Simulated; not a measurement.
ZrIr: what changed settings do

All trials start from this input:

```yaml
crystal:
  lattice:
    - [3.318, 0.0, 0.0]
    - [0.0, 3.318, 0.0]
    - [0.0, 0.0, 3.318]
  atoms:
    - { symbol: Zr, position: [0.5, 0.5, 0.5] }
    - { symbol: Ir, position: [0.0, 0.0, 0.0] }
basis:
  ecutwfc: 420
kpoints:
  mp_grid: { grid: [4, 4, 4] }
hamiltonian:
  xc: pbe
scf:
  occupations: { method: gaussian, width: 0.1 }
output:
  forces: true
  stress: true
  eigenvalues: true
```

Command:

```bash
dft run input.yaml --threads 1 --pin off --max-ram 1331MiB --backend cpu --events-out ev --progress --plain --runs-dir out
```

The run converges in 6 SCF iterations on 10 irreducible k-points: pressure -0.56 GPa, no gap.

Settings here are deliberately varied, not converged. Each trial's input is given as a difference from the reference's; energies are extrapolated to zero smearing where there is one, and pressure is positive in compression.

Trial 1:

```diff
 kpoints:
-  mp_grid: { grid: [4, 4, 4] }
+  mp_grid: { kspacing: 0.51 }
 hamiltonian:
-  xc: pbe
+  xc: rpbe
 scf:
+  lower_state_search: "off"
+  convergence: { dr2_threshold: "1e-4 eV" }
```

What happens?

The run converges in 6 SCF iterations on 10 irreducible k-points: pressure 2.49 GPa, no gap. It warns that the SCF threshold is loose for the forces; that the SCF threshold is loose for the stress.

Trial 2:

```diff
-basis:
-  ecutwfc: 420
+basis: {}
 hamiltonian:
+  hubbard:
+    sites: [{ species: Ir, l: d, u_eff: 4.3 }]
+    projectors: ortho-atomic
```

What happens?

The run converges in 9 SCF iterations on 10 irreducible k-points: pressure 0.66 GPa, no gap. It warns that the count of filled bands differs between k-points. Under a U the state reached may not be the lowest.

Trial 3 (strained):

```diff
 crystal:
   lattice:
-    - [3.318, 0.0, 0.0]
-    - [0.0, 3.318, 0.0]
-    - [0.0, 0.0, 3.318]
+    - [3.2444251258, -0.0372865326, -0.0167544946]
+    - [-0.0372865326, 3.3012436753, 0.0235846432]
+    - [-0.0167544946, 0.0235846432, 3.3150248033]
 basis:
-  ecutwfc: 420
+  ecutwfc: 440
 kpoints:
-  mp_grid: { grid: [4, 4, 4] }
+  mp_grid: { kspacing: 0.53 }
 hamiltonian:
+  dispersion: d3bjatm
 scf:
+  n_extra_bands: 3
```

What does the program give?

The run converges in 6 SCF iterations on 36 irreducible k-points: pressure 0.55 GPa, no gap.

Trial 4 (volume scaled):

```diff
 crystal:
   lattice:
-    - [3.318, 0.0, 0.0]
-    - [0.0, 3.318, 0.0]
-    - [0.0, 0.0, 3.318]
+    - [3.0711482239, 0.0, 0.0]
+    - [0.0, 3.0711482239, 0.0]
+    - [0.0, 0.0, 3.0711482239]
 scf:
-  occupations: { method: gaussian, width: 0.1 }
+  occupations: { method: cold, width: 0.13 }
+  eigensolver: { kind: davidson, full_accuracy: true }
+  max_iter: 63
```

What does the program give?

The run converges in 6 SCF iterations on 10 irreducible k-points: energy 696 meV per atom above the reference, pressure 72.38 GPa, no gap.

Trial 5 (volume scaled):

```diff
 crystal:
   lattice:
-    - [3.318, 0.0, 0.0]
-    - [0.0, 3.318, 0.0]
-    - [0.0, 0.0, 3.318]
+    - [3.0024960935, 0.0, 0.0]
+    - [0.0, 3.0024960935, 0.0]
+    - [0.0, 0.0, 3.0024960935]
 scf:
-  occupations: { method: gaussian, width: 0.1 }
+  occupations: { method: fermi_dirac, width: 0.0065 }
```

What does the program give?

The run converges in 6 SCF iterations on 10 irreducible k-points: energy 1.22 eV per atom above the reference, pressure 106 GPa, no gap.

Trial 6:

```diff
 basis:
-  ecutwfc: 420
+  ecutwfc: 490
```

What happens?

The run converges in 6 SCF iterations on 10 irreducible k-points: energy 1.25 meV per atom below the reference, pressure -0.57 GPa, no gap.

Trial 7:

```diff
 basis:
-  ecutwfc: 420
+  ecutwfc: 340
 hamiltonian:
-  xc: pbe
+  xc: lda
 scf:
-  occupations: { method: gaussian, width: 0.1 }
+  occupations: { method: gaussian, width: 0.3 }
+  mixing: { globalisation: backtrack }
+  initial_density: { chi_scale: 0, normalization: atom }
+  max_iter: 98
```

What does the program give?

The run converges in 7 SCF iterations on 10 irreducible k-points: pressure -10.63 GPa, no gap. It warns that the cutoff lies under the recommended one, 420 eV for these potentials.

Trial 8:

```diff
 kpoints:
-  mp_grid: { grid: [4, 4, 4] }
+  mp_grid: { kspacing: 0.69 }
 hamiltonian:
-  xc: pbe
+  xc: revpbe
```

What happens?

The run converges in 6 SCF iterations on 4 irreducible k-points: pressure -3.15 GPa, no gap.

Trial 9 (volume scaled):

```diff
 crystal:
   lattice:
-    - [3.318, 0.0, 0.0]
-    - [0.0, 3.318, 0.0]
-    - [0.0, 0.0, 3.318]
+    - [3.3830753448, 0.0, 0.0]
+    - [0.0, 3.3830753448, 0.0]
+    - [0.0, 0.0, 3.3830753448]
 basis:
-  ecutwfc: 420
+  ecutwfc: 440
 kpoints:
-  mp_grid: { grid: [4, 4, 4] }
+  mp_grid: { grid: [1, 1, 1] }
 scf:
+  max_iter: 30
+  convergence: { dr2_threshold: "1e-8 eV" }
```

How does this run end?

The run converges in 7 SCF iterations on 1 irreducible k-point: energy 2.90 eV per atom below the reference, pressure -36.07 GPa, no gap. It warns that the SCF threshold is loose for the stress.

Trial 10 (volume scaled):

```diff
 crystal:
   lattice:
-    - [3.318, 0.0, 0.0]
-    - [0.0, 3.318, 0.0]
-    - [0.0, 0.0, 3.318]
+    - [3.1759689373, 0.0, 0.0]
+    - [0.0, 3.1759689373, 0.0]
+    - [0.0, 0.0, 3.1759689373]
 kpoints:
-  mp_grid: { grid: [4, 4, 4] }
+  mp_grid: { grid: [6, 6, 6] }
```

What happens?

The run converges in 6 SCF iterations on 20 irreducible k-points: energy 152 meV per atom above the reference, pressure 31.43 GPa, no gap.

Wall-clock times with 2 atoms in the input: LDA single point, 2.7 s; RPBE single point, 3.1 s; PBE single point (6 runs), 2.4 to 4 s each; revPBE single point, 3.6 s; PBE+D3(BJ)+ATM single point, 4.2 s; PBE+U single point, 4.4 s. They ran on one thread (processor not recorded). This isn't a like-for-like benchmark. The program was a development build.
